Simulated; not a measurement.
GdSe:

```
Gd Se
1.0
     0.00000    2.88550    2.88550
     2.88550    0.00000    2.88550
     2.88550    2.88550    0.00000
Gd Se
1 1
Direct
  0.00000 0.00000 0.00000
  0.50000 0.50000 0.50000
```

Alike in all runs: program unnamed; functional PBE; potentials or basis built-in PAW; cutoff 420 eV (not typed: the program's choice for these potentials); k mesh 7 × 7 × 7; occupations fermi-dirac, width 0.05 eV.

Only the start or the spin constraint differs. Which run ends lowest in energy?
A. collinear spin, program default start; fixed moment 0
B. collinear spin, ferromagnetic start of up to 3.5 μB; fixed moment 3.5
C. collinear spin, ferromagnetic start of up to 7 μB; fixed moment 7
D. collinear spin, ferromagnetic start of up to 5.2 μB; fixed moment 5.2
E. collinear spin, ferromagnetic start of up to 8.8 μB; fixed moment 8.8
F. collinear spin, ferromagnetic start of up to 1.8 μB; fixed moment 1.8

C.

```tsv
start	free energy over the lowest (meV/atom)	net moment (μB)	site or absolute moments (μB)	gap
collinear spin, ferromagnetic start of up to 14 μB; fixed moment 14	9778.8	14.00	Gd +8.43; Se +2.49	-
collinear spin, ferromagnetic start of up to 5.2 μB; fixed moment 5.2	839.6	5.20	Gd +5.90; Se -0.20	-
collinear spin, ferromagnetic start of up to 1.8 μB; fixed moment 1.8	2323.3	1.80	Gd +1.70; Se -0.01	-
collinear spin, program default start; fixed moment 0	3497.3	0.00	-	-
collinear spin, ferromagnetic start of up to 3.5 μB; fixed moment 3.5	2106.3	3.50	Gd +3.89; Se -0.09	-
collinear spin, ferromagnetic start of up to 8.8 μB; fixed moment 8.8	1146.2	8.80	Gd +7.49; Se +0.33	-
collinear spin, ferromagnetic start of up to 10.5 μB; fixed moment 10.5	3526.5	10.50	Gd +7.83; Se +1.01	-
collinear spin, ferromagnetic start of up to 7 μB; fixed moment 7	0.0	7.00	Gd +6.86; Se -0.02	-
```

All polarised runs hold their moment fixed, so the table maps the energy against it. A still lower state may exist.

Caveats: spin-orbit coupling is left out, which moves the levels of the heavy elements; the total moment is fixed, so each spin has its own Fermi level; without U or exact exchange the f levels are misplaced, which can close gaps and shift moments and volumes; a cell with one magnetic atom can't hold antiferromagnetic order, which such compounds often take (some runs).

Cost: 8 timed runs behind this (PBE single point; inputs of 2 atoms) needed 2.1 to 4.9 s of wall time each (median 3 s), on 2 threads of Arm Neoverse V1. Launch command: `dft run input.yaml --threads 2 --pin off --max-ram 5632MiB --backend cpu --events-out ev --progress --plain --runs-dir out`. The hosts were shared with other jobs. The program was a development build.
